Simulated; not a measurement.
HgF (started from an entry of an open crystallographic database), relaxed with r2SCAN+rVV10, was run in a PAW code under altered settings. All numbers are computed, without spin polarisation but where a row says otherwise.

```yaml
crystal:
  lattice:
    - [-1.79633, 1.79633, 5.50737]
    - [1.79633, -1.79633, 5.50737]
    - [1.79633, 1.79633, -5.50737]
  atoms:
    - { symbol: Hg, position: [0.11483, 0.11483, 0.00000] }
    - { symbol: Hg, position: [0.88517, 0.88517, 0.00000] }
    - { symbol: F, position: [0.31056, 0.31056, 0.00000] }
    - { symbol: F, position: [0.68944, 0.68944, 0.00000] }
```

The base run's other keys:
```yaml
kpoints:
  mp_grid: { grid: [8, 8, 8] }
hamiltonian:
  xc: pbesol
scf:
  occupations: { method: fixed }
  n_extra_bands: 5
```

It takes 7 iterations with 1383 plane waves at 420 eV and 59 k points, and leaves a mean stress of +0.62 GPa. The gap over this mesh is 1.324 eV.

Outcomes, with energy and stress as changes against the base:
```
                              setting            outcome  ΔF (meV/atom)  Δ mean stress (GPa)  gap on the mesh (eV)  iterations
        scf.occupations: gaussian 0.5          converged           -0.1                +0.01                 1.325           7
                    basis.ecutwfc: 80  converged, warned        +296921              -147.68                  none          10
scf.convergence.dr2_threshold: 0.0001  converged, warned            0.0                  0.0                 1.324           6
               basis.ecutrho_ratio: 2  converged, warned           -2.2                +0.35                 1.325           7
        scf.occupations: gaussian 1.5          converged            -24                +0.69                     –           8
  scf.convergence.dr2_threshold: 0.01  converged, warned            0.0                  0.0                 1.324           6
                    basis.ecutwfc: 40  converged, warned        +738569             -4111.59                  none           9
                   basis.ecutwfc: 160  converged, warned         +34500                +2.75                 1.475           9
    scf.occupations: fermi_dirac 0.05          converged            0.0                 0.00                 1.324           7
                      scf.n_bands: 12            refused              –                    –                     –           –
      kpoints.mp_grid.grid: [1, 1, 8]  converged, warned           -196                -1.25                 3.657           7
                 hamiltonian.xc: scan            refused              –                    –                     –           –
                 hamiltonian.xc: b3pw            refused              –                    –                     –           –
```
A dash marks a value that wasn't obtained or can't be compared. Stress is positive in compression. Its mean hides that meshes of lower symmetry stress the axes unequally.

- basis.ecutwfc: 80. 121 plane waves in place of 1383. The free energy moves by +296921 meV an atom, the mean stress by -147.68 GPa and the gap on the mesh by -2.936 eV (no gap is left). The basis is too small: these are errors of the cutoff. Warned: band overlap at count, cutoff below recommended, metallic iterate, unresolved pair at count.
- scf.convergence.dr2_threshold: 0.0001. It converges in 6 iterations against the base's 7. Even so loose a threshold leaves the results unchanged here, which can't be counted on. Warned: force scf threshold loose, stress scf threshold loose.
- basis.ecutrho_ratio: 2. The free energy moves by -2.2 meV an atom, the mean stress by +0.35 GPa and the gap on the mesh by +0.001 eV (to 1.325). A density grid this coarse aliases the density, so the change is an error. Warned: cutoff below recommended.
- scf.convergence.dr2_threshold: 0.01. It converges in 6 iterations against the base's 7. Even so loose a threshold leaves the results unchanged here, which can't be counted on. Warned: force scf threshold loose, stress scf threshold loose.
- basis.ecutwfc: 40. 33 plane waves in place of 1383. The free energy moves by +738569 meV an atom, the mean stress by -4111.59 GPa and the gap on the mesh by -4.222 eV (no gap is left). The basis is too small: these are errors of the cutoff. Warned: band overlap at count, cushion resolved, cutoff below recommended, metallic iterate.
- basis.ecutwfc: 160. 319 plane waves in place of 1383. The free energy moves by +34500 meV an atom, the mean stress by +2.75 GPa (single components by up to 35.4) and the gap on the mesh by +0.151 eV (to 1.475). The basis is too small: these are errors of the cutoff. Warned: cutoff below recommended.
- scf.n_bands: 12. The program doesn't start. Error: YAML parse error: line 18 column 3: unknown field `n_bands`, expected one of max_iter, algorithm, n_extra_bands, self_checks, convergence, lower_state_search, omitted_lower_state_checks, lower_solution_reach, mixing, occupations, eigensolver, initial_density, exx
- kpoints.mp_grid.grid: [1, 1, 8]. The free energy moves by -196 meV an atom, the mean stress by -1.25 GPa (single components by up to 4.5) and the gap on the mesh by +2.332 eV (to 3.657). The mesh breaks the crystal's symmetry, so the stress, and any force that symmetry no longer fixes, lose it too. The gap changes mostly because other points are sampled; a mesh that misses a band edge overestimates it. The mesh is too coarse. Warned: symmetry narrowed by mesh.
- hamiltonian.xc: scan. The program doesn't start. Error: YAML parse error: line 14 column 7: hamiltonian.xc: unknown variant `scan`, expected one of […]
- hamiltonian.xc: b3pw. It is rejected at once. Error: YAML parse error: line 14 column 7: hamiltonian.xc: unknown variant `b3pw`, expected one of […]

Within 1 meV an atom, 0.1 GPa and 0.005 eV of the base stay: scf.occupations: gaussian 0.5; scf.convergence.dr2_threshold: 0.0001; scf.convergence.dr2_threshold: 0.01; scf.occupations: fermi_dirac 0.05.

Spin-orbit coupling is left out; in compounds of Pb, Bi, Tl or Hg it can lower a gap by up to about 1 eV, split its edges or invert the bands.

Time and hardware: 11 of the runs behind this (inputs of 4 atoms) took 0.51 to 2.6 s of wall time each (median 1.8 s), on 4 threads (processor not recorded). For example: PBEsol single point, 1.8 s. Launch command: `dft run input.yaml --threads 4 --pin off --max-ram 3686MiB --backend cpu --events-out ev --progress --plain --runs-dir out`. The program was a development build.
